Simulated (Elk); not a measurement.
**Core levels of VSnRh$_{2}$**

```yaml
crystal:
  lattice:
    - [-2.05218, 2.05218, 3.69775]
    - [2.05218, -2.05218, 3.69775]
    - [2.05218, 2.05218, -3.69775]
  atoms:
    - { symbol: V, position: [0.50000, 0.50000, 0.00000] }
    - { symbol: Sn, position: [0.00000, 0.00000, 0.00000] }
    - { symbol: Rh, position: [0.75000, 0.25000, 0.50000] }
    - { symbol: Rh, position: [0.25000, 0.75000, 0.50000] }
```

Atom numbers follow the list: V1, Sn2, Rh3, Rh4.

The cell is the one relaxed in the Materials Project (mp-669918), not relaxed further here; entries there can be hypothetical.

Runs of this kind can end on a higher state of the open shell or of the magnetic order, so this needn't be the ground state of the method.

All numbers below come from Elk 11.2.3 with local patches, DFT, PBE, all-electron APW+lo, Dirac cores, scalar-relativistic bands.

Numerical set-up: a Γ-centred 10×10×10 k mesh, Fermi–Dirac smearing of 0.0544 eV, R·Kmax = 8 on the mean sphere radius, lmax = 10, spin-polarised from start moments V1 up, ending with a cell moment of 1.29 μB; no run of a second program bears this one out, and levels, gaps and moments can depend on Elk's basis and start.

Levels are Kohn–Sham eigenvalues in eV below the Fermi level. Cores are solved by the Dirac equation on point nuclei, without Breit or QED terms; the bands are scalar-relativistic. These are initial-state values: measured binding energies are usually larger (except deep s levels of the heaviest atoms), while splittings and shifts carry over better.

V1 (sphere radius 2.22 bohr, 21.08 e inside): 1s 5358.1, 2s 596.95, 2p1/2 502.21, 2p3/2 495.11
Rh3 (sphere radius 2.40 bohr, 43.55 e inside): 1s 23022.9, 2s 3333.8, 2p1/2 3086.4, 2p3/2 2941.7, 3s 592.60, 3p1/2 495.76, 3p3/2 470.88, 3d3/2 299.49, 3d5/2 294.58

Question: List the core levels of Sn2.

Answer: 1s 28991.2, 2s 4371.6, 2p1/2 4083.1, 2p3/2 3852.4, 3s 839.99, 3p1/2 722.81, 3p3/2 680.69, 3d3/2 473.65, 3d5/2 464.95, 4s 129.29.

Question: What are the spin–orbit splittings of the core shells of V1?

Answer: 2p 7.1 eV.

Cost: the Elk run behind this (4 atoms in its input) took 36 min of wall time on one thread (processor not recorded).
